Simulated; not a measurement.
Runs of the program on EuNi2As2. The structure is tetragonal, space group I4/mmm (No. 139). The conventional cell has a = 4.087 Å, b = 4.087 Å, c = 10.127 Å, α = 90.00°, β = 90.00°, γ = 90.00°. Eu (site symmetry 4/mmm) is surrounded by 8 As at 3.20 Å and 8 Ni at 3.25 Å. As (site symmetry 4mm) has 4 Ni at 2.35 Å as nearest neighbours. Ni (site symmetry -4m2) has 4 As at 2.35 Å as nearest neighbours. The cell is a database's computed one.

```csv
spin,fixed moment (μB),pressure (GPa),moment (μB),largest force (eV/Å)
"collinear, ferromagnetic start",4.5,3.9,4.50,0.39
"collinear, ferromagnetic start",6.8,(a),6.80,0.32
"collinear, program default start",0.0,-1.6,0.00,0.50
"collinear, ferromagnetic start",13.5,18.7,13.50,0.26
"collinear, ferromagnetic start",2.2,(b),2.20,0.50
```

Alike in all rows: task single point; level PBE; potentials or basis built-in PAW; cell as given; k mesh 8 × 8 × 8; cutoff (eV) 420; smearing fermi-dirac 0.05 eV.

Task: Fill in the values left out.

Result: (a) 1.9; (b) 8.2.

Caveats: the total moment is fixed, so each spin has its own Fermi level; the thresholds are loose for stress; the starting moments weren't kept (some runs).

Cost: 5 timed runs behind this (PBE single point; inputs of 5 atoms) took 37 to 85 s of wall time each (median 58 s), on 2 threads of Arm Neoverse V1. Launch command: `dft run input.yaml --threads 2 --pin off --max-ram 5632MiB --backend cpu --events-out ev --progress --plain --runs-dir out`. The hosts were shared, and the program was a development build.
